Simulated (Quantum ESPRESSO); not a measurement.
# PbI2 (P-3m1) in Quantum ESPRESSO: further runs

The runs below take PbI2 through single point, equation of state, with PBEsol.

All numbers are computed with Quantum ESPRESSO 7.5; they aren't measurements. Logs are shortened: lines on timing, memory, paths and dates and some standing lists are left out, and cuts for length are marked.

## Step 1: The crystal as given

Symmetry: P-3m1, No. 164, trigonal system. Conventional cell: a = 4.555 Å, b = 4.555 Å, c = 6.977 Å, α = 90.00°, β = 90.00°, γ = 120.00°. Pb (site symmetry -3m) has 6 I at 3.21 Å as nearest neighbours. I (site symmetry 3m) has 3 Pb at 3.21 Å as nearest neighbours.

## Step 2: Single point, PBEsol, 39.28 Å³/atom

Input file pw.in:

```
&CONTROL
  calculation = 'scf'
  prefix = 'pwscf'
  outdir = './tmp'
  pseudo_dir = './pseudo'
  tstress = .true.
  disk_io = 'nowf'
/
&SYSTEM
  ibrav = 0
  nat = 3
  ntyp = 2
  ecutwfc = 45
  ecutrho = 360
  nbnd = 21
  occupations = 'smearing'
  smearing = 'fd'
  degauss = 0.00367493
/
&ELECTRONS
  conv_thr = 6d-10
  electron_maxstep = 120
  mixing_beta = 0.5
/
ATOMIC_SPECIES
Pb   207.2000 pb_pbesol_v1.uspp.F.UPF
I    126.9045 i_pbesol_v1.uspp.F.UPF
CELL_PARAMETERS angstrom
   4.4620147252    0.0000000000    0.0000000000
  -2.2310073626    3.8642181040    0.0000000000
   0.0000000000    0.0000000000    6.8345722805
ATOMIC_POSITIONS crystal
Pb     0.0000000000    0.0000000000    0.0000000000
I      0.6666666667    0.3333333333    0.7350000000
I      0.3333333333    0.6666666667    0.2650000000
K_POINTS automatic
7 7 4 0 0 0
```

Potentials or basis: GBRV 1.5 PBEsol.

Command:

```
> OMP_NUM_THREADS=1 mpirun -n 2 pw.x -nk 2 -in pw.in > pw.out
```

pw.out:

```text
This program is part of the open-source Quantum ESPRESSO suite
     for quantum simulation of materials; please cite
[... 13 lines left out ...]
     --------------------
     sticks:   dense  smooth     PW     G-vecs:    dense   smooth      PW
     Sum        1765     877    253                91711    32371    5093

     Using Slab Decomposition

     bravais-lattice index     =            0
     lattice parameter (alat)  =       8.4320  a.u.
     unit-cell volume          =     795.2443 (a.u.)^3
     number of atoms/cell      =            3
     number of atomic types    =            2
     number of electrons       =        28.00
     number of Kohn-Sham states=           21
     kinetic-energy cutoff     =      45.0000  Ry
     charge density cutoff     =     360.0000  Ry
     scf convergence threshold =      6.0E-10
     mixing beta               =       0.5000
     number of iterations used =            8  plain     mixing
     Exchange-correlation= SLA  PW   PSX  PSC
                           (   1   4  10   8   0   0   0)

     celldm(1)=   8.431986  celldm(2)=   0.000000  celldm(3)=   0.000000
     celldm(4)=   0.000000  celldm(5)=   0.000000  celldm(6)=   0.000000

     crystal axes: (cart. coord. in units of alat)
               a(1) = (   1.000000   0.000000   0.000000 )
               a(2) = (  -0.500000   0.866025   0.000000 )
               a(3) = (   0.000000   0.000000   1.531723 )

     reciprocal axes: (cart. coord. in units 2 pi/alat)
               b(1) = (  1.000000  0.577350 -0.000000 )
               b(2) = (  0.000000  1.154701  0.000000 )
               b(3) = (  0.000000 -0.000000  0.652859 )

     PseudoPot. # 1 for Pb read from file:
     pb_pbesol_v1.uspp.F.UPF
     Pseudo is Ultrasoft + core correction, Zval = 14.0
     Generated by new atomic code, or converted to UPF format
     Using radial grid of  899 points,  6 beta functions with:
                l(1) =   0
                l(2) =   0
                l(3) =   1
                l(4) =   1
                l(5) =   2
                l(6) =   2
     Q(r) pseudized with  6 coefficients,  rinner =    1.000   1.000   1.000
                                                       1.000   1.000

     PseudoPot. # 2 for I  read from file:
     i_pbesol_v1.uspp.F.UPF
     Pseudo is Ultrasoft + core correction, Zval =  7.0
     Generated by new atomic code, or converted to UPF format
     Using radial grid of  893 points,  6 beta functions with:
                l(1) =   0
                l(2) =   0
                l(3) =   1
                l(4) =   1
                l(5) =   2
                l(6) =   2
     Q(r) pseudized with  8 coefficients,  rinner =    1.500   1.500   1.500
                                                       1.500   1.500

     atomic species   valence    mass     pseudopotential
     Pb               14.00   207.20000     Pb( 1.00)
     I                 7.00   126.90450     I ( 1.00)

     12 Sym. Ops., with inversion, found

   Cartesian axes

     site n.     atom                  positions (alat units)
         1        Pb     tau(   1) = (   0.0000000   0.0000000   0.0000000  )
         2        I      tau(   2) = (   0.5000000   0.2886751   1.1258167  )
         3        I      tau(   3) = (  -0.0000000   0.5773503   0.4059067  )

     number of k points=    28  Fermi-Dirac smearing, width (Ry)=  0.0037
                       cart. coord. in units 2pi/alat
        k(    1) = (   0.0000000   0.0000000   0.0000000), wk =   0.0102041
        k(    2) = (   0.0000000   0.0000000   0.1632148), wk =   0.0204082
        k(    3) = (   0.0000000   0.0000000  -0.3264297), wk =   0.0102041
        k(    4) = (   0.0000000   0.1649572   0.0000000), wk =   0.0612245
        k(    5) = (   0.0000000   0.1649572   0.1632148), wk =   0.0612245
        k(    6) = (   0.0000000   0.1649572  -0.3264297), wk =   0.0612245
[... 20 lines left out ...]
        k(   27) = (   0.0000000   0.4948717  -0.1632148), wk =   0.0612245
        k(   28) = (  -0.1428571   0.4123930  -0.1632148), wk =   0.1224490

     Dense  grid:    91711 G-vectors     FFT dimensions: (  54,  54,  80)

     Smooth grid:    32371 G-vectors     FFT dimensions: (  40,  40,  60)

     Check: negative core charge=   -0.000001

     Initial potential from superposition of free atoms

     starting charge      27.9977, renormalised to      28.0000

     negative rho (up, down):  1.593E-02 0.000E+00
     Starting wfcs are   17 randomized atomic wfcs +    4 random wfcs

     Self-consistent Calculation

     iteration #  1     ecut=    45.00 Ry     beta= 0.50
     Davidson diagonalization with overlap
     ethr =  1.00E-02,  avg # of iterations =  5.6

     Threshold (ethr) on eigenvalues was too large:
     Diagonalizing with lowered threshold

     Davidson diagonalization with overlap
     ethr =  1.27E-04,  avg # of iterations =  3.2

     negative rho (up, down):  1.535E-02 0.000E+00

     total energy              =    -294.26782816 Ry
     estimated scf accuracy    <       0.03423208 Ry

     iteration #  2     ecut=    45.00 Ry     beta= 0.50
     Davidson diagonalization with overlap
     ethr =  1.22E-04,  avg # of iterations =  2.1

     negative rho (up, down):  1.543E-02 0.000E+00

     total energy              =    -294.27520174 Ry
     estimated scf accuracy    <       0.01102703 Ry

     iteration #  3     ecut=    45.00 Ry     beta= 0.50
     Davidson diagonalization with overlap
     ethr =  3.94E-05,  avg # of iterations =  2.1

     negative rho (up, down):  1.536E-02 0.000E+00

     total energy              =    -294.27763898 Ry
     estimated scf accuracy    <       0.00095206 Ry

     iteration #  4     ecut=    45.00 Ry     beta= 0.50
     Davidson diagonalization with overlap
     ethr =  3.40E-06,  avg # of iterations =  3.8

     negative rho (up, down):  1.534E-02 0.000E+00

     total energy              =    -294.27776180 Ry
     estimated scf accuracy    <       0.00009139 Ry

     iteration #  5     ecut=    45.00 Ry     beta= 0.50
     Davidson diagonalization with overlap
     ethr =  3.26E-07,  avg # of iterations =  8.0

     negative rho (up, down):  1.541E-02 0.000E+00

     total energy              =    -294.27781634 Ry
     estimated scf accuracy    <       0.00000412 Ry

     iteration #  6     ecut=    45.00 Ry     beta= 0.50
     Davidson diagonalization with overlap
     ethr =  1.47E-08,  avg # of iterations =  3.8

     negative rho (up, down):  1.550E-02 0.000E+00

     total energy              =    -294.27781678 Ry
     estimated scf accuracy    <       0.00000128 Ry

     iteration #  7     ecut=    45.00 Ry     beta= 0.50
     Davidson diagonalization with overlap
     ethr =  4.56E-09,  avg # of iterations =  6.0

     negative rho (up, down):  1.551E-02 0.000E+00

     total energy              =    -294.27781711 Ry
     estimated scf accuracy    <       0.00000002 Ry

     iteration #  8     ecut=    45.00 Ry     beta= 0.50
     Davidson diagonalization with overlap
     ethr =  6.53E-11,  avg # of iterations =  5.2

     negative rho (up, down):  1.551E-02 0.000E+00

     total energy              =    -294.27781714 Ry
     estimated scf accuracy    <          3.1E-09 Ry

     iteration #  9     ecut=    45.00 Ry     beta= 0.50
     Davidson diagonalization with overlap
     ethr =  1.12E-11,  avg # of iterations =  3.0

     negative rho (up, down):  1.551E-02 0.000E+00

     End of self-consistent calculation

          k = 0.0000 0.0000 0.0000 (  4053 PWs)   bands (ev):

   -11.5537 -11.5537 -11.5307 -11.5194 -11.5194  -8.1046  -7.2127  -2.5080
     3.2650   3.3443   3.3443   3.4556   3.4556   3.7154   6.8355   7.8563
     7.8563  10.8845  11.8961  12.3419  12.3420

          k = 0.0000 0.0000 0.1632 (  4012 PWs)   bands (ev):

   -11.5537 -11.5537 -11.5306 -11.5194 -11.5194  -8.0276  -7.3323  -2.3722
     2.6799   3.2470   3.2470   3.5791   3.5791   4.2515   6.7243   7.7421
     7.7421  10.8961  11.7544  11.9368  11.9368

          k = 0.0000 0.0000-0.3264 (  3976 PWs)   bands (ev):

   -11.5537 -11.5537 -11.5305 -11.5194 -11.5194  -7.9146  -7.4862  -2.2302
     2.3292   3.1964   3.1964   3.6567   3.6567   4.5583   6.6048   7.6333
     7.6333  10.7156  11.6974  11.6974  12.3731

          k = 0.0000 0.1650 0.0000 (  4033 PWs)   bands (ev):

   -11.5652 -11.5508 -11.5278 -11.5210 -11.5176  -7.9971  -7.1582  -2.5661
     2.1647   2.8462   2.9295   3.6556   3.8003   4.2357   7.2369   7.6443
     8.0055  10.8774  11.5214  11.7811  12.3768

          k = 0.0000 0.1650 0.1632 (  4048 PWs)   bands (ev):

   -11.5654 -11.5508 -11.5277 -11.5211 -11.5176  -7.9228  -7.2682  -2.4781
     2.3337   2.9052   3.0663   3.2905   3.4766   4.2290   7.3650   7.8466
     8.0920  10.9323  11.5088  11.7381  11.9916

          k = 0.0000 0.1650-0.3264 (  4018 PWs)   bands (ev):

   -11.5654 -11.5508 -11.5276 -11.5211 -11.5176  -7.8144  -7.4120  -2.3751
     2.3428   2.7907   3.0218   3.1454   3.5480   4.3635   7.2134   7.9341
     8.1079  10.7674  11.0965  12.0478  12.3690

          k = 0.0000 0.3299 0.0000 (  4048 PWs)   bands (ev):

   -11.5922 -11.5467 -11.5279 -11.5167 -11.5112  -7.7115  -7.0531  -2.7828
     1.4424   2.0939   2.4614   3.5159   3.6805   4.2390   7.2894   8.1917
     8.5431   9.9044  11.4974  12.5472  12.8695

          k = 0.0000 0.3299 0.1632 (  4050 PWs)   bands (ev):

   -11.5925 -11.5467 -11.5280 -11.5167 -11.5112  -7.6481  -7.1326  -2.7916
     1.8190   2.2103   2.5931   3.1395   3.4568   3.7439   7.7150   8.4561
     8.9661  10.4830  11.3729  11.6878  12.6374
[... 85 lines left out ...]
          k = 0.2857 0.4949 0.1632 (  4067 PWs)   bands (ev):

   -11.5951 -11.5713 -11.5191 -11.5154 -11.5084  -7.1994  -7.0574  -3.1770
     1.2072   1.4805   1.8672   2.9396   3.3898   4.1536   8.1078   8.5078
     9.0229  10.7526  11.2635  12.4712  13.2090

          k = 0.2857 0.4949-0.3264 (  4092 PWs)   bands (ev):

   -11.5954 -11.5714 -11.5191 -11.5154 -11.5084  -7.1668  -7.0860  -3.1699
     1.1024   1.2204   1.6933   3.5620   3.6015   4.4141   7.7926   7.9941
     8.7034  11.1787  11.7619  12.0099  12.5099

          k = 0.0000 0.1650-0.1632 (  4048 PWs)   bands (ev):

   -11.5653 -11.5508 -11.5277 -11.5211 -11.5177  -7.9232  -7.2687  -2.4644
     2.1557   2.7661   2.9053   3.5600   3.7082   4.4497   7.0701   7.8503
     7.9284  10.5272  11.6205  12.1378  12.4787

          k = 0.0000 0.3299-0.1632 (  4050 PWs)   bands (ev):

   -11.5924 -11.5467 -11.5279 -11.5167 -11.5112  -7.6486  -7.1365  -2.7343
     1.2720   2.1557   2.5080   3.6041   3.6697   4.3118   7.2637   8.2057
     8.2462   9.7986  11.8862  12.7309  13.3460

          k = 0.0000 0.4949-0.1632 (  4056 PWs)   bands (ev):

   -11.6141 -11.5456 -11.5308 -11.5101 -11.5038  -7.3477  -7.0712  -3.0519
     0.8667   1.9942   2.2674   3.4528   3.4713   3.8375   7.4673   8.4307
     8.4500   9.6124  12.6232  13.1432  13.3585

          k =-0.1429 0.4124-0.1632 (  4053 PWs)   bands (ev):

   -11.6010 -11.5536 -11.5260 -11.5158 -11.5063  -7.4329  -7.0704  -2.9680
     1.0697   2.0891   2.0968   3.0007   3.6356   4.2711   7.6212   8.3337
     8.6753   9.9552  11.6679  12.8267  13.2919

     the Fermi energy is     5.5402 ev

!    total energy              =    -294.27781715 Ry
     estimated scf accuracy    <          3.4E-10 Ry
     smearing contrib. (-TS)   =      -0.00000000 Ry
     internal energy E=F+TS    =    -294.27781715 Ry

     The total energy is F=E-TS. E is the sum of the following terms:
     one-electron contribution =     -71.80944177 Ry
     hartree contribution      =      50.76314581 Ry
     xc contribution           =    -158.84182209 Ry
     ewald contribution        =    -114.38969910 Ry

     convergence has been achieved in   9 iterations

     Computing stress (Cartesian axis) and pressure

     negative rho (up, down):  1.551E-02 0.000E+00
          total   stress  (Ry/bohr**3)                   (kbar)     P=       19.52
   0.00012926  -0.00000000   0.00000000           19.01       -0.00        0.00
  -0.00000000   0.00012926  -0.00000000           -0.00       19.01       -0.00
   0.00000000  -0.00000000   0.00013955            0.00       -0.00       20.53

=------------------------------------------------------------------------------=
   JOB DONE.
=------------------------------------------------------------------------------=
```

Wall time 41 s (2 MPI ranks of AMD EPYC 7R43 (Zen 3), shared host); peak memory 0.48 GiB.

What came out:

```
Free energy            : -4003.8537 eV
Pressure               : 2.0 GPa
Band gap on the k mesh : 2.05 eV, direct
```

Caveat: spin-orbit coupling is left out, which as a rule narrows the gap of such compounds by several tenths of an eV; an odd mesh through Γ misses points on the zone boundary, where band edges often lie; this functional lacks dispersion, which binds the layers, so the pressure and a relaxed spacing across them are unreliable.

## Step 3: Single point, PBEsol, 40.12 Å³/atom

Changes to pw.in since step 2:

```diff
@@ -28,5 +28,5 @@
 CELL_PARAMETERS angstrom
-   4.4620147252    0.0000000000    0.0000000000
-  -2.2310073626    3.8642181040    0.0000000000
-   0.0000000000    0.0000000000    6.8345722805
+   4.4934383994    0.0000000000    0.0000000000
+  -2.2467191997    3.8914318042    0.0000000000
+   0.0000000000    0.0000000000    6.8827046570
 ATOMIC_POSITIONS crystal
```

Potentials or basis: GBRV 1.5 PBEsol.

Command:

```
> OMP_NUM_THREADS=1 mpirun -n 2 pw.x -nk 2 -in pw.in > pw.out
```

Wall time 39 s (2 MPI ranks of AMD EPYC 7R43 (Zen 3), shared host); peak memory 0.5 GiB.

Results (log left out):

```yaml
Free_energy: -4003.8787 eV
Pressure: 1.2 GPa
Band_gap_on_the_k_mesh: 2.07 eV, direct
```

Caveat: spin-orbit coupling is left out, which as a rule narrows the gap of such compounds by several tenths of an eV; an odd mesh through Γ misses points on the zone boundary, where band edges often lie; this functional lacks dispersion, which binds the layers, so the pressure and a relaxed spacing across them are unreliable.

## Step 4: Single point, PBEsol, 40.95 Å³/atom

Changes to pw.in since step 3:

```diff
@@ -28,5 +28,5 @@
 CELL_PARAMETERS angstrom
-   4.4934383994    0.0000000000    0.0000000000
-  -2.2467191997    3.8914318042    0.0000000000
-   0.0000000000    0.0000000000    6.8827046570
+   4.5244286091    0.0000000000    0.0000000000
+  -2.2622143045    3.9182701130    0.0000000000
+   0.0000000000    0.0000000000    6.9301730857
 ATOMIC_POSITIONS crystal
```

Command:

```
> OMP_NUM_THREADS=1 mpirun -n 2 pw.x -nk 2 -in pw.in > pw.out
```

Wall time 40 s (2 MPI ranks of AMD EPYC 7R43 (Zen 3), shared host); peak memory 0.54 GiB.

The run converged. Its results:

| Property | Result |
| --- | --- |
| Free energy | -4003.8930 eV |
| Pressure | 0.6 GPa |
| Band gap on the k mesh | 2.10 eV, direct |

Caveat: spin-orbit coupling is left out, which as a rule narrows the gap of such compounds by several tenths of an eV; an odd mesh through Γ misses points on the zone boundary, where band edges often lie; this functional lacks dispersion, which binds the layers, so the pressure and a relaxed spacing across them are unreliable.

## Step 5: Single point, PBEsol, 41.79 Å³/atom

Changes to pw.in since step 4:

```diff
@@ -28,5 +28,5 @@
 CELL_PARAMETERS angstrom
-   4.5244286091    0.0000000000    0.0000000000
-  -2.2622143045    3.9182701130    0.0000000000
-   0.0000000000    0.0000000000    6.9301730857
+   4.5550000000    0.0000000000    0.0000000000
+  -2.2775000000    3.9447457142    0.0000000000
+   0.0000000000    0.0000000000    6.9770000000
 ATOMIC_POSITIONS crystal
```

Command:

```
> OMP_NUM_THREADS=1 mpirun -n 2 pw.x -nk 2 -in pw.in > pw.out
```

Run time: 40 s. Hardware: 2 MPI ranks of AMD EPYC 7R43 (Zen 3), shared host; peak memory 0.52 GiB.

The run converged. Its results:

| Property | Result |
| --- | --- |
| Free energy | -4003.8977 eV |
| Pressure | 0.0 GPa |
| Band gap on the k mesh | 2.12 eV, direct |

Caveat: spin-orbit coupling is left out, which as a rule narrows the gap of such compounds by several tenths of an eV; an odd mesh through Γ misses points on the zone boundary, where band edges often lie; this functional lacks dispersion, which binds the layers, so the pressure and a relaxed spacing across them are unreliable.

## Step 6: Single point, PBEsol, 42.62 Å³/atom

Changes to pw.in since step 5:

```diff
@@ -28,5 +28,5 @@
 CELL_PARAMETERS angstrom
-   4.5550000000    0.0000000000    0.0000000000
-  -2.2775000000    3.9447457142    0.0000000000
-   0.0000000000    0.0000000000    6.9770000000
+   4.5851664420    0.0000000000    0.0000000000
+  -2.2925832210    3.9708706194    0.0000000000
+   0.0000000000    0.0000000000    7.0232066446
 ATOMIC_POSITIONS crystal
```

Potentials or basis: GBRV 1.5 PBEsol.

Command:

```
> OMP_NUM_THREADS=1 mpirun -n 2 pw.x -nk 2 -in pw.in > pw.out
```

Run time: 40 s. Hardware: 2 MPI ranks of AMD EPYC 7R43 (Zen 3), shared host; peak memory 0.52 GiB.

It converged, with:

* Free energy: -4003.8938 eV
* Pressure: -0.5 GPa
* Band gap on the k mesh: 2.14 eV, direct

Caveat: spin-orbit coupling is left out, which as a rule narrows the gap of such compounds by several tenths of an eV; an odd mesh through Γ misses points on the zone boundary, where band edges often lie; this functional lacks dispersion, which binds the layers, so the pressure and a relaxed spacing across them are unreliable.

## Step 7: Single point, PBEsol, 43.46 Å³/atom

Changes to pw.in since step 6:

```diff
@@ -28,5 +28,5 @@
 CELL_PARAMETERS angstrom
-   4.5851664420    0.0000000000    0.0000000000
-  -2.2925832210    3.9708706194    0.0000000000
-   0.0000000000    0.0000000000    7.0232066446
+   4.6149410844    0.0000000000    0.0000000000
+  -2.3074705422    3.9966562160    0.0000000000
+   0.0000000000    0.0000000000    7.0688131605
 ATOMIC_POSITIONS crystal
```

Command:

```
> OMP_NUM_THREADS=1 mpirun -n 2 pw.x -nk 2 -in pw.in > pw.out
```

Wall time 38 s (2 MPI ranks of AMD EPYC 7R43 (Zen 3), shared host); peak memory 0.54 GiB.

It converged, with:

```yaml
Free_energy: -4003.8822 eV
Pressure: -1.0 GPa
Band_gap_on_the_k_mesh: 2.15 eV, direct
```

Caveat: spin-orbit coupling is left out, which as a rule narrows the gap of such compounds by several tenths of an eV; an odd mesh through Γ misses points on the zone boundary, where band edges often lie; this functional lacks dispersion, which binds the layers, so the pressure and a relaxed spacing across them are unreliable.

## Step 8: Single point, PBEsol, 44.30 Å³/atom

Changes to pw.in since step 7:

```diff
@@ -28,5 +28,5 @@
 CELL_PARAMETERS angstrom
-   4.6149410844    0.0000000000    0.0000000000
-  -2.3074705422    3.9966562160    0.0000000000
-   0.0000000000    0.0000000000    7.0688131605
+   4.6443364061    0.0000000000    0.0000000000
+  -2.3221682031    4.0221133114    0.0000000000
+   0.0000000000    0.0000000000    7.1138386620
 ATOMIC_POSITIONS crystal
```

Command:

```
> OMP_NUM_THREADS=1 mpirun -n 2 pw.x -nk 2 -in pw.in > pw.out
```

Run time: 37 s. Hardware: 2 MPI ranks of AMD EPYC 7R43 (Zen 3), shared host; peak memory 0.52 GiB.

The run converged. Its results:

```yaml
Free_energy: -4003.8638 eV
Pressure: -1.4 GPa
Band_gap_on_the_k_mesh: 2.17 eV, direct
```

Caveat: spin-orbit coupling is left out, which as a rule narrows the gap of such compounds by several tenths of an eV; an odd mesh through Γ misses points on the zone boundary, where band edges often lie; this functional lacks dispersion, which binds the layers, so the pressure and a relaxed spacing across them are unreliable.

## Step 9: Equation of state, PBEsol

Potentials or basis: GBRV 1.5 PBEsol.

This step only gathers the single runs of the series.

Results:

* Equilibrium volume: 41.81 Å³/atom
* Bulk modulus at fixed shape and positions: 27 GPa
* Pressure derivative of the bulk modulus: 4.7

Energy against volume, from the lowest point:
| volume (Å³/atom) | energy (meV/atom) |
| --- | --- |
| 39.281 | 14.67 |
| 40.117 | 6.32 |
| 40.953 | 1.56 |
| 41.788 | 0.00 |
| 42.624 | 1.30 |
| 43.460 | 5.16 |
| 44.296 | 11.30 |

Caveat: the cell was scaled at fixed shape and fractional positions, which overstates the stiffness of a crystal with free parameters, most of all of layers and chains; this functional lacks dispersion, which binds the layers, so the pressure and a relaxed spacing across them are unreliable.
